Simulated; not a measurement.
# Step by step: YTe, 20 steps of 2.0 fs from 500 K

The calculation used DFT, PBE, all-electron LAPW, scalar-relativistic.

Command: `dft run input.yaml --threads 2 --pin off --max-ram 4096MiB --backend cpu --events-out ev --progress --plain --runs-dir out` The run took 9.6 min on 2 threads of Intel(R) Xeon(R) Platinum 8259CL CPU @ 2.50GHz (Skylake/Cascade Lake) (shared host), peak memory 0.63 GiB.

```yaml
crystal:
  lattice:
    - [0.0, 6.08, 6.08]
    - [3.04, 0.0, 3.04]
    - [3.04, 3.04, 0.0]
  atoms:
    - { symbol: "Y", position: [0.25, 0.5, 0.5] }
    - { symbol: "Y", position: [0.75, 0.5, 0.5] }
    - { symbol: Te, position: [0.0, 0.0, 0.0] }
    - { symbol: Te, position: [0.5, 0.0, 0.0] }
kpoints:
  mp_grid: { grid: [3, 5, 5] }
scf:
  occupations: { method: fermi_dirac, width: 0.08 }
hamiltonian:
  xc: pbe
  pseudopotentials: { kind: all_electron, lapw: { basis_error: 0.001 } }
output:
  forces: true
  stress: true
md:
  timestep: 2.0
  n_steps: 20
  ensemble: nve
  temperature: 500
  initial_velocities: maxwell_boltzmann
  seed: 856076
```

Spin–orbit coupling is left out, though it moves levels of the heavy atoms by tenths of an eV or more.

The cell comes from COD entry 1539910, which wasn't checked; take it as a given geometry. It is an old determination, and later ones may differ.

Each frame lists Cartesian positions (Å) and forces (eV/Å). Free energies count from the first step, -554012.6604 eV.

Step 0 (t = 0.0 fs): E = 0.0 meV, T = 500 K, conserved energy 0.0 meV

```
Y     3.0400    3.0400    3.0400     0.000   0.000   0.000
Y     3.0400    6.0800    6.0800     0.000   0.000   0.000
Te    0.0000    0.0000    0.0000     0.000   0.000   0.000
Te    0.0000    3.0400    3.0400     0.000   0.000   0.000
```

Step 1 (t = 2.0 fs): E = +0.5 meV, T = 499 K, conserved energy 0.0 meV

```
Y     3.0462    3.0447    3.0472    -0.056  -0.022  -0.042
Y     3.0408    6.0763    6.0761    -0.022   0.011   0.005
Te   -0.0029   -0.0005   -0.0023     0.043   0.008   0.027
Te   -0.0020    3.0398    3.0400     0.036   0.004   0.010
```

Step 2 (t = 4.0 fs): E = +2.2 meV, T = 494 K, conserved energy 0.0 meV

```
Y     3.0523    3.0495    3.0545    -0.112  -0.045  -0.083
Y     3.0415    6.0725    6.0721    -0.045   0.022   0.011
Te   -0.0057   -0.0011   -0.0045     0.086   0.015   0.052
Te   -0.0039    3.0397    3.0400     0.071   0.008   0.020
```

Step 3 (t = 6.0 fs): E = +4.9 meV, T = 487 K, conserved energy 0.0 meV

```
Y     3.0584    3.0542    3.0617    -0.168  -0.067  -0.123
Y     3.0422    6.0688    6.0682    -0.066   0.032   0.017
Te   -0.0086   -0.0016   -0.0068     0.130   0.023   0.076
Te   -0.0058    3.0395    3.0400     0.105   0.012   0.030
```

Step 4 (t = 8.0 fs): E = +8.6 meV, T = 478 K, conserved energy 0.0 meV

```
Y     3.0644    3.0589    3.0688    -0.224  -0.089  -0.163
Y     3.0429    6.0651    6.0642    -0.088   0.043   0.023
Te   -0.0113   -0.0022   -0.0090     0.174   0.030   0.099
Te   -0.0077    3.0394    3.0399     0.137   0.016   0.041
```

Step 5 (t = 10.0 fs): E = +13.2 meV, T = 466 K, conserved energy 0.0 meV

```
Y     3.0703    3.0635    3.0759    -0.279  -0.111  -0.202
Y     3.0436    6.0614    6.0603    -0.108   0.054   0.030
Te   -0.0141   -0.0027   -0.0112     0.218   0.037   0.121
Te   -0.0095    3.0392    3.0400     0.169   0.020   0.051
```

Step 6 (t = 12.0 fs): E = +18.8 meV, T = 451 K, conserved energy 0.0 meV

```
Y     3.0761    3.0681    3.0829    -0.333  -0.133  -0.240
Y     3.0442    6.0578    6.0564    -0.128   0.065   0.037
Te   -0.0168   -0.0032   -0.0134     0.262   0.044   0.141
Te   -0.0113    3.0391    3.0400     0.199   0.024   0.062
```

Step 7 (t = 14.0 fs): E = +25.2 meV, T = 435 K, conserved energy 0.0 meV

```
Y     3.0818    3.0727    3.0897    -0.386  -0.154  -0.277
Y     3.0447    6.0542    6.0525    -0.147   0.077   0.045
Te   -0.0193   -0.0037   -0.0155     0.305   0.050   0.159
Te   -0.0131    3.0390    3.0400     0.227   0.027   0.073
```

Step 8 (t = 16.0 fs): E = +32.4 meV, T = 417 K, conserved energy 0.0 meV

```
Y     3.0873    3.0771    3.0965    -0.437  -0.175  -0.313
Y     3.0452    6.0506    6.0486    -0.164   0.088   0.053
Te   -0.0218   -0.0042   -0.0176     0.348   0.056   0.177
Te   -0.0147    3.0388    3.0401     0.254   0.031   0.083
```

Step 9 (t = 18.0 fs): E = +40.2 meV, T = 397 K, conserved energy 0.0 meV

```
Y     3.0926    3.0815    3.1031    -0.487  -0.195  -0.348
Y     3.0456    6.0470    6.0448    -0.181   0.099   0.062
Te   -0.0242   -0.0047   -0.0196     0.389   0.062   0.192
Te   -0.0163    3.0387    3.0402     0.279   0.034   0.093
```

Step 10 (t = 20.0 fs): E = +48.5 meV, T = 375 K, conserved energy 0.0 meV

```
Y     3.0977    3.0859    3.1096    -0.535  -0.215  -0.381
Y     3.0460    6.0435    6.0409    -0.196   0.111   0.071
Te   -0.0265   -0.0051   -0.0216     0.429   0.067   0.207
Te   -0.0178    3.0386    3.0403     0.302   0.037   0.103
```

Step 11 (t = 22.0 fs): E = +57.2 meV, T = 353 K, conserved energy +0.1 meV

```
Y     3.1025    3.0901    3.1159    -0.581  -0.234  -0.413
Y     3.0462    6.0400    6.0371    -0.209   0.122   0.081
Te   -0.0287   -0.0056   -0.0235     0.467   0.072   0.219
Te   -0.0192    3.0385    3.0405     0.324   0.040   0.113
```

Step 12 (t = 24.0 fs): E = +66.4 meV, T = 329 K, conserved energy +0.1 meV

```
Y     3.1071    3.0942    3.1220    -0.625  -0.253  -0.444
Y     3.0464    6.0366    6.0334    -0.221   0.134   0.091
Te   -0.0307   -0.0060   -0.0253     0.503   0.076   0.231
Te   -0.0206    3.0385    3.0406     0.343   0.043   0.121
```

Step 13 (t = 26.0 fs): E = +75.6 meV, T = 306 K, conserved energy +0.1 meV

```
Y     3.1115    3.0982    3.1280    -0.666  -0.271  -0.473
Y     3.0464    6.0332    6.0297    -0.231   0.145   0.102
Te   -0.0325   -0.0064   -0.0271     0.536   0.080   0.241
Te   -0.0218    3.0384    3.0409     0.361   0.045   0.129
```

Step 14 (t = 28.0 fs): E = +84.8 meV, T = 282 K, conserved energy +0.1 meV

```
Y     3.1155    3.1021    3.1337    -0.705  -0.288  -0.500
Y     3.0464    6.0299    6.0260    -0.240   0.156   0.113
Te   -0.0342   -0.0067   -0.0288     0.567   0.084   0.250
Te   -0.0229    3.0383    3.0411     0.377   0.048   0.137
```

Step 15 (t = 30.0 fs): E = +94.1 meV, T = 258 K, conserved energy +0.1 meV

```
Y     3.1193    3.1059    3.1392    -0.740  -0.304  -0.526
Y     3.0463    6.0267    6.0224    -0.246   0.167   0.125
Te   -0.0357   -0.0071   -0.0304     0.596   0.087   0.258
Te   -0.0239    3.0383    3.0414     0.390   0.049   0.143
```

Step 16 (t = 32.0 fs): E = +103.1 meV, T = 235 K, conserved energy +0.1 meV

```
Y     3.1227    3.1095    3.1445    -0.772  -0.319  -0.550
Y     3.0460    6.0236    6.0188    -0.251   0.178   0.137
Te   -0.0371   -0.0074   -0.0319     0.621   0.090   0.265
Te   -0.0247    3.0383    3.0418     0.402   0.051   0.148
```

Step 17 (t = 34.0 fs): E = +111.9 meV, T = 212 K, conserved energy +0.1 meV

```
Y     3.1258    3.1130    3.1495    -0.801  -0.333  -0.572
Y     3.0457    6.0205    6.0153    -0.253   0.189   0.149
Te   -0.0382   -0.0076   -0.0334     0.643   0.092   0.271
Te   -0.0255    3.0383    3.0422     0.412   0.052   0.153
```

Step 18 (t = 36.0 fs):

```
Y     3.1285    3.1163    3.1543
Y     3.0452    6.0175    6.0118
Te   -0.0392   -0.0079   -0.0347
Te   -0.0261    3.0383    3.0426
```

Step 19 (t = 38.0 fs): E = +128.2 meV, T = 170 K, conserved energy +0.1 meV

```
Y     3.1309    3.1195    3.1589    -0.849  -0.360  -0.612
Y     3.0446    6.0146    6.0084    -0.253   0.211   0.175
Te   -0.0399   -0.0081   -0.0360     0.676   0.095   0.280
Te   -0.0266    3.0383    3.0431     0.426   0.054   0.158
```

Step 20 (t = 40.0 fs): E = +135.5 meV, T = 151 K, conserved energy +0.1 meV

```
Y     3.1329    3.1226    3.1631    -0.867  -0.372  -0.630
Y     3.0440    6.0118    6.0051    -0.250   0.221   0.189
Te   -0.0405   -0.0083   -0.0372     0.687   0.097   0.283
Te   -0.0270    3.0383    3.0436     0.429   0.054   0.158
```

Give the energy and forces of step 18.

E = +120.3 meV, T = 190 K, conserved energy +0.1 meV
```
Y     3.1285    3.1163    3.1543    -0.827  -0.347  -0.593
Y     3.0452    6.0175    6.0118    -0.254   0.200   0.162
Te   -0.0392   -0.0079   -0.0347     0.661   0.094   0.276
Te   -0.0261    3.0383    3.0426     0.420   0.053   0.156
```

What is the mean temperature over the last 11 frames?

260 K; so short a run of so small a cell isn't equilibrated.
